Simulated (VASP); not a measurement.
A run of VASP 6.6.1 is set up as follows.

The input INCAR:

```
PREC     = Accurate       # precision mode
ENCUT    = 600            # plane-wave cutoff, eV
EDIFF    = 1E-7           # SCF threshold, eV
ISMEAR   = 0              # smearing method
SIGMA    = 0.02           # smearing width, eV
LREAL    = False          # projectors in reciprocal space
LASPH    = True           # aspherical terms in the spheres
NELM     = 100            # most SCF steps
ALGO     = Normal         # electronic algorithm
ISIF     = 3              # what is computed and relaxed
LWAVE    = False          # write WAVECAR
LCHARG   = False          # write CHGCAR
GGA      = PE             # functional
IVDW     = 12             # dispersion correction
IBRION   = 2              # ionic algorithm
NSW      = 100            # ionic steps
EDIFFG   = -0.005         # ionic threshold
```

Contents of KPOINTS:

```
Automatic mesh
0
Gamma
  10 10 10
```

File POSCAR:

```
TlF
1.0
   -1.9020000000      1.9020000000      3.0600000000
    1.9020000000     -1.9020000000      3.0600000000
    1.9020000000      1.9020000000     -3.0600000000
Tl F
1 1
Direct
    0.0000000000      0.0000000000      0.0000000000
    0.5000000000      0.5000000000      0.0000000000
```

Potentials or basis: VASP PAW PBE potentials, release 64 (Tl_d, F).

Command:

```sh
$ cat potpaw_PBE.64/Tl_d/POTCAR potpaw_PBE.64/F/POTCAR > POTCAR
$ mpirun -np 1 vasp_std > vasp.out
```

Problem. Estimate the dispersion energy per atom.

Solution. -0.183 eV.

Problem. What does it give for the relaxed volume?

Solution. 23.42 Å³/atom.

Step by step:
| step | energy change (eV) | largest force (eV/Å) | pressure (GPa) | volume (Å³) |
| --- | --- | --- | --- | --- |
| 1 | 0.0000 | 0.0000 | 1.30 | 44.28 |
| 2 | -0.0310 | 0.0000 | 1.88 | 45.42 |
| 3 | -0.0743 | 0.0000 | -1.77 | 48.81 |
| 4 | -0.0816 | 0.0000 | -1.57 | 47.94 |
| 5 | -0.0779 | 0.0000 | 0.96 | 46.84 |
| 6 | -0.0829 | 0.0000 | -1.23 | 47.64 |
| 7 | -0.0830 | 0.0000 | -0.87 | 47.44 |
| 8 | -0.0878 | 0.0000 | 1.02 | 46.55 |
| 9 | -0.0879 | 0.0000 | 0.77 | 46.64 |
| 10 | -0.0907 | 0.0000 | 0.45 | 46.68 |
| 11 | -0.0912 | 0.0000 | 0.34 | 46.71 |
| 12 | -0.0912 | 0.0000 | 0.34 | 46.71 |
| 13 | -0.0911 | 0.0000 | -0.38 | 46.99 |
| 14 | -0.0913 | 0.0000 | 0.01 | 46.83 |

 Zero-point motion and thermal expansion aren't in these numbers.

Time and hardware: the PBE+D3(BJ) cell relaxation behind this (2 atoms in its input) took 9.1 min (wall time) on one MPI rank of Intel Xeon Platinum 8488C (Sapphire Rapids). The host was shared with other jobs.
